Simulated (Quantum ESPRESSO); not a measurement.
## LiMnAs under changes of volume

One of the cells (18.715 Å³/atom); the others are scaled copies at fixed shape and fractional positions:

```xyz
6
Lattice="4.2630 0.0000 0.0000 0.0000 4.2630 0.0000 0.0000 0.0000 6.1790" Properties=species:S:1:pos:R:3 pbc="T T T"
As    2.1315    0.0000    1.4953
As    0.0000    2.1315    4.6837
Mn    2.1315    2.1315    0.0000
Mn    0.0000    0.0000    0.0000
Li    2.1315    2.1315    3.0895
Li    0.0000    0.0000    3.0895
```

- Program: Quantum ESPRESSO 7.5
- Functional: PBE
- Potentials or basis: SSSP 1.3 efficiency PBE
- Cutoff: 884 eV
- Density cutoff: 10612 eV
- k mesh: 5 × 5 × 4
- Occupations: fermi-dirac, width 0.05 eV
- Spin: collinear spin, ferromagnetic start
- Starting moments: [0.0, 0.0, 4.0, 4.0, 0.0, 0.0] μB

```tsv
volume (Å³/atom)	energy over the lowest point (meV/atom)	pressure (GPa)	moment (μB per cell)	largest force (eV/Å)
17.592	?	?	?	?
17.967	0.00	-0.1	8.11	0.374
18.341	0.90	-0.9	8.31	0.374
18.715	3.66	-1.5	8.48	0.382
19.090	7.73	-2.1	8.65	0.397
19.464	13.17	-2.8	8.77	0.424
19.838	20.31	-3.4	8.85	0.458
```

Problem. What does the run at 17.592 Å³/atom give?

Solution. Energy over the lowest point 0.83 meV/atom; pressure 0.3 GPa; moment 7.81 μB per cell; largest force 0.408 eV/Å.

Worked out: A Birch-Murnaghan fit of order 3 (a polynomial in V^(-2/3)) to the other rows has its minimum at 17.91 Å³/atom, just outside them, with B0 = V·E''(V) = 32 GPa (rough, since the energies scatter) at fixed shape and positions, which overstates the stiffness. It gives 0.51 meV/atom at 17.592 Å³/atom, against the run's 0.83, and -dE/dV = 0.6 GPa, against 0.3. A parabola through the other rows of the moment, of slope 0.668 μB per Å³/atom there, extrapolates to 7.87 μB, against the run's 7.81.

Energies are extrapolated to zero smearing.

Caveats: only a ferromagnetic start was run, and an antiferromagnetic order may lie lower in energy.

Time and hardware: 7 timed runs behind this (PBE single point; inputs of 6 atoms) took 3 to 3.2 min of wall time each (median 3 min), on 2 MPI ranks of Arm Neoverse V1. Launch command: `OMP_NUM_THREADS=1 mpirun -n 2 pw.x -nk 2 -in pw.in > pw.out`. The hosts were shared with other jobs, which can slow a run.
